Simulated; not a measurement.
The system is CrSiTe3.

```
CELL_PARAMETERS angstrom
3.41526 1.97180 7.25768
-3.41526 1.97180 7.25768
0.00000 -3.94360 7.25768
ATOMIC_POSITIONS crystal
Te 0.43975 0.07765 0.72118
Te 0.07765 0.72118 0.43975
Te 0.72118 0.43975 0.07765
Te 0.27882 0.56025 0.92235
Te 0.92235 0.27882 0.56025
Te 0.56025 0.92235 0.27882
Cr 0.66619 0.66619 0.66619
Cr 0.33381 0.33381 0.33381
Si 0.05220 0.05220 0.05220
Si 0.94780 0.94780 0.94780
```

The cell is a database's computed one.

* Program: an electronic-structure code
* Task: single point
* Functional: PBE
* Potentials or basis: all-electron LAPW, scalar-relativistic
* Cutoff: 250 eV (chosen from the basis error)
* Basis error allowed: 0.001 eV/atom
* k mesh: 5 × 5 × 5
* Occupations: fermi-dirac, width 0.05 eV
* Spin: collinear spin, ferromagnetic start
* Starting moments: [0.0, 0.0, 0.0, 0.0, 0.0, 0.0, 3.0, 3.0, 0.0, 0.0] μB

On this cell: pressure 0.3 GPa; largest force 0.218 eV/Å; net moment 6.00 μB per cell; site moments Te -0.09; Cr +3.16; Si +0.03 μB; band gap on the k mesh 0.57 eV, indirect (least direct gap 0.90 eV).

The same run follows on a disturbed copy (atoms moved at random, drawn with an rms of 0.05 Å):

```
Te Cr Si
1.0
     3.41526    1.97180    7.25768
    -3.41526    1.97180    7.25768
     0.00000   -3.94360    7.25768
Te Cr Si
6 2 2
Direct
  0.43859 0.07987 0.71728
  0.07423 0.71993 0.44427
  0.72671 0.44163 0.07711
  0.27404 0.56659 0.92622
  0.92340 0.27980 0.56186
  0.56775 0.91905 0.27457
  0.66795 0.65934 0.66868
  0.33348 0.34444 0.32967
  0.05737 0.05439 0.04611
  0.95191 0.94626 0.94999
```

Q: What does the disturbed cell give?

A: The energy moves by +7.8 meV/atom; pressure 0.7 GPa; largest force 0.762 eV/Å; net moment 6.00 μB per cell; site moments Te -0.09, -0.10, -0.08; Cr +3.14, +3.15; Si +0.03 μB; band gap on the k mesh 0.52 eV, indirect (least direct gap 0.85 eV).

Forces in eV/Å, atoms in the order of the input:
```
Te   0.342  0.363  0.085
Te  -0.026  0.146 -0.023
Te  -0.203 -0.003 -0.174
Te   0.731  0.071 -0.200
Te   0.034  0.150  0.006
Te  -0.355 -0.336  0.150
Cr  -0.243  0.130  0.192
Cr   0.294 -0.195 -0.186
Si  -0.124 -0.493  0.338
Si  -0.450  0.167 -0.187
```

Stress tensor (GPa, compression positive):
```
 1.06  0.34 -0.07
 0.34  0.52  0.16
-0.07  0.16  0.61
```

Caveats: spin-orbit coupling is left out, which moves the levels of the heavy elements; an odd mesh through Γ misses points on the zone boundary, where band edges often lie; only a ferromagnetic start was run, and an antiferromagnetic order may lie lower in energy.

Time and hardware: of two timed runs behind this (PBE single point; inputs of 10 atoms), the shorter took 40 s of wall time and the longer 5.5 min, on 8 threads of Intel Xeon 6975P-C (Granite Rapids). Launch command: `dft run input.yaml --threads 8 --pin off --max-ram 28672MiB --backend cpu --events-out ev --progress --plain --runs-dir out`. The hosts were shared with other jobs. The program was a development build.
